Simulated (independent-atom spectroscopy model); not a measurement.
## Microprobe k-ratios of Al₅C₃N

Material: Al₅C₃N, density 2.967 g/cm³ (from a DFT-relaxed cell). k-ratios are calculated against notional pure-element standards by Monte Carlo with 8000 tracks; absorption is included, secondary fluorescence is not, and H to Be give no line. Absorption of lines under 1 keV comes from tables that are poor there, so their k-ratios are uncertain by tens of per cent; lines near an edge of the matrix are ill-defined too.

Beam 15 keV at normal incidence, take-off angle 40°.

```
 line  mass share (%)  k-ratio  k / mass fraction  escaping fraction  mean depth (nm)
Al Kα            72.9    0.676               0.93               0.86              650
 C Kα            19.5   0.0287               0.15               0.06              720
 N Kα             7.6   0.0135               0.18               0.09              710
```

Run: 0.72 s of CPU time on 1 thread of Intel(R) Xeon(R) Processor @ 2.60GHz (shared host), peak memory 0.87 GiB. The time includes the standards where they had not yet been cached.
